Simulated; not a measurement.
# PRu2, one structure, two calculations

Cell: a Materials Project structure (computed, not necessarily an observed phase).

Space group Pnma (No. 62); a = 5.8442, b = 3.8657, c = 6.9971 Å.

| site | Wyckoff | site symmetry | x | y | z |
| --- | --- | --- | --- | --- | --- |
| P | 4c | .m. | 0.7499 | 0.2500 | 0.6107 |
| Ru5 | 4c | .m. | 0.0132 | 0.7500 | 0.6501 |
| Ru9 | 4c | .m. | 0.3614 | 0.2500 | 0.5793 |

One atom of each set is listed.

First run. The numbers come from a DFT calculation (PBE, plane waves and PAW, scalar-relativistic, 420 eV cutoff, Γ-centred 5×8×5 k-points, Fermi–Dirac smearing 0.05 eV).

```json
{"site": "P", "V_zz (10²¹ V/m²)": "3.07", "η": "0.40"}
{"site": "Ru5", "V_zz (10²¹ V/m²)": "-5.58", "η": "0.98"}
{"site": "Ru9", "V_zz (10²¹ V/m²)": "1.81", "η": "0.91"}
```

Second run. The same atoms and settings, except that the functional is r2SCAN, the cutoff is 500 eV and the mesh is 6×9×5.

(1) Given the first result, estimate the second.

Answers

(1) 

```tsv
site	V_zz	η	change of V_zz
P	3.04	0.38	-0.03
Ru5	5.53	0.97	–
Ru9	-1.71	0.94	–
```

The largest change of V_zz along a kept axis is on P, from 3.07 to 3.04. The whole tensor moves most on Ru9, by 0.44 along its most changed direction. In per cent, |V_zz| changes by -1 on P (all sites that start above 2, bar those whose gradient vanishes or changes sign or whose main axis turns by over 40°). On Ru5, Ru9 the largest principal value lies along another axis in the second run, so the two V_zz can't be compared directly.

Without spin–orbit coupling (the program notes it for Ru) the gradients can shift by some per cent, and by up to a factor of two, as the program warns. With these PAW files V_zz is typically within 2 to 3 % of all-electron values, but misses above 10 % occur on Ru.
For the first run: At this cell the principal stresses reach 5 GPa in size with PBE, which can matter for small gradients. The largest force is 0.3 eV/Å, so the atoms aren't at the calculated equilibrium and relaxing them would move these values.

Time and hardware: of two timed runs behind this (inputs of 12 atoms), the shorter took 54 s of wall time and the longer 2.4 min, on one thread of Arm Neoverse V1. Launch command: `dft run input.yaml --threads 1 --pin off --max-ram 2560MiB --backend cpu --events-out ev --progress --plain --runs-dir out`. The hosts were shared with other jobs. The program was a development build.
